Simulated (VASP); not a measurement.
## VASP 6.6.1 run: CaS

INCAR

```
SIGMA = 0.01
ISIF = 2
METAGGA = R2SCAN
ENCUT = 520
LWAVE = .FALSE.
NELECT = 16.02
LCHARG = .FALSE.
LASPH = .TRUE.
PREC = Accurate
EDIFF = 1E-7
LREAL = .FALSE.
ISMEAR = 0
NELM = 74
ALGO = Normal
IBRION = -1
NBANDS = 15
NSW = 0
```

KPOINTS

```
KPOINTS created by Atomic Simulation Environment
0
Gamma
3 3 3
0 0 0
```

POSCAR

```
Ca S
 1.0000000000000000
    -0.0000000000000000    2.8479357440312478    2.8479357440312478
     2.8479357440312478   -0.0000000000000000    2.8479357440312478
     2.8479357440312478    2.8479357440312478   -0.0000000000000000
 Ca  S
   1   1
Cartesian
  0.0000000000000000 -0.0000000000000000 -0.0000000000000000
  2.8479357440312478  2.8479357440312478  2.8479357440312478
```

The recommended PBE PAW datasets give the neutral cell 16 valence electrons.

Command

```
mpirun -np 1 vasp_std
```

Q: Predict the outcome of this run.

A: It converged. Results: pressure 1.1 GPa.

OSZICAR

```
N       E                     dE             d eps       ncg     rms          rms(c)
DAV:   1     0.945614307638E+02    0.94561E+02   -0.77988E+03   120   0.103E+03
DAV:   2    -0.175924838831E+02   -0.11215E+03   -0.10432E+03   148   0.251E+02
DAV:   3    -0.226944196040E+02   -0.51019E+01   -0.50362E+01   162   0.500E+01
DAV:   4    -0.230550956424E+02   -0.36068E+00   -0.36010E+00   173   0.108E+01
DAV:   5    -0.230578633010E+02   -0.27677E-02   -0.27675E-02   169   0.109E+00    0.485E+00
DAV:   6    -0.197576376415E+02    0.33002E+01   -0.15778E+00   170   0.108E+01    0.442E+00
DAV:   7    -0.197677552399E+02   -0.10118E-01   -0.28924E-01   127   0.327E+00    0.182E+00
DAV:   8    -0.197695917726E+02   -0.18365E-02   -0.16998E-02   141   0.100E+00    0.804E-01
DAV:   9    -0.197708522072E+02   -0.12604E-02   -0.41888E-03   141   0.653E-01    0.240E-01
DAV:  10    -0.197708765218E+02   -0.24315E-04   -0.14690E-04   155   0.105E-01    0.122E-01
DAV:  11    -0.197709031214E+02   -0.26600E-04   -0.12430E-04   120   0.815E-02    0.717E-02
DAV:  12    -0.197709101282E+02   -0.70068E-05   -0.78685E-06   186   0.223E-02    0.122E-02
DAV:  13    -0.197709116583E+02   -0.15300E-05   -0.25690E-06   120   0.118E-02    0.229E-03
DAV:  14    -0.197709113743E+02    0.28402E-06   -0.65928E-08   117   0.193E-03    0.723E-04
DAV:  15    -0.197709114798E+02   -0.10549E-06   -0.70553E-09    88   0.727E-04    0.213E-04
DAV:  16    -0.197709114867E+02   -0.69026E-08   -0.19368E-09    88   0.328E-04
   1 F= -.19770911E+02 E0= -.19770763E+02  d E =-.297886E-03
```

The cell is charged and sits in a uniform background.

On sound settings r²SCAN gives a gap of 2.80 eV on its mesh and a pressure of 0.3 GPa for the intended cell.

Run time: the VASP run behind this (2 atoms in its input) took 30 s on one MPI rank of Intel Xeon Platinum 8488C. The host was shared, so the time is rough.
